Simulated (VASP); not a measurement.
The system is BPO4.

```xyz
6
Lattice="-2.1660 2.1660 3.3200 2.1660 -2.1660 3.3200 2.1660 2.1660 -3.3200" Properties=species:S:1:pos:R:3 pbc="T T T"
P     0.0000    0.0000    0.0000
O     3.2057    0.5978   -0.8698
O     1.5682    1.0397    4.1898
O    -1.0397    1.5682    2.4502
O     0.5978    1.1263    0.8698
B     0.0000    2.1660    1.6600
```

```yaml
Program: VASP 6.6.1
Task: relaxation of cell and atoms
Functional: BLYP
Dispersion: D4
Potentials_or_basis: VASP PAW PBE potentials, release 64 (P, O, B)
Cutoff: 600 eV
k_mesh: 9 × 9 × 9
Occupations: fermi-dirac, width 0.05 eV
Spin: no spin polarisation
```

At the start: pressure 5.1 GPa; volume 10.38 Å³/atom.

Problem. Where does the relaxation end?

Solution. Over 16 steps the energy falls by 16.7 meV/atom and the volume is 10.48 Å³/atom (+0.9 %); space group I-4 (No. 82, to 0.05 Å).

The path:
```csv
step,energy change (eV),largest force (eV/Å),pressure (GPa),volume (Å³)
1,0.0000,1.4653,5.10,62.30
2,0.1730,2.7520,-2.26,65.33
3,-0.0875,0.3691,1.95,63.36
4,-0.0876,0.3490,2.01,63.34
5,-0.0848,0.3671,-3.32,64.61
6,-0.0953,0.1230,-0.46,63.92
7,-0.0976,0.0613,-0.31,63.82
8,-0.0986,0.0338,-0.13,63.71
9,-0.0988,0.0450,-0.10,63.62
10,-0.0989,0.0764,-0.07,63.56
11,-0.0990,0.0729,-0.05,63.53
12,-0.0992,0.0629,0.02,63.45
13,-0.0996,0.0464,0.16,63.29
14,-0.0997,0.0490,0.43,62.96
15,-0.0999,0.0242,0.21,62.92
16,-0.1000,0.0089,0.06,62.89
```

Final structure:
```cif
data_structure
_symmetry_space_group_name_H-M 'P 1'
_symmetry_Int_Tables_number 1
_cell_length_a 4.5452
_cell_length_b 4.5452
_cell_length_c 4.5452
_cell_angle_alpha 123.183
_cell_angle_beta 123.183
_cell_angle_gamma 84.570
_cell_volume 62.89
loop_
_atom_site_label
_atom_site_type_symbol
_atom_site_fract_x
_atom_site_fract_y
_atom_site_fract_z
_atom_site_occupancy
P1 P 0.00000 0.00000 0.00000 1
O1 O 0.01808 0.61403 0.88611 1
O2 O 0.86803 0.98192 0.59596 1
O3 O 0.72793 0.13197 0.11389 1
O4 O 0.38597 0.27207 0.40404 1
B1 B 0.75000 0.25000 0.50000 1
```

Caveat: the PAW data sets were made with another functional, which shifts forces and pressure a little.

The BLYP+D4 cell relaxation behind this (6 atoms in its input) took 19 min (wall time) on one MPI rank of Intel Xeon Platinum 8259CL (Skylake/Cascade Lake). Launch command: `mpirun -np 1 vasp_std > vasp.out`. The host was shared with other jobs, which can slow a run.
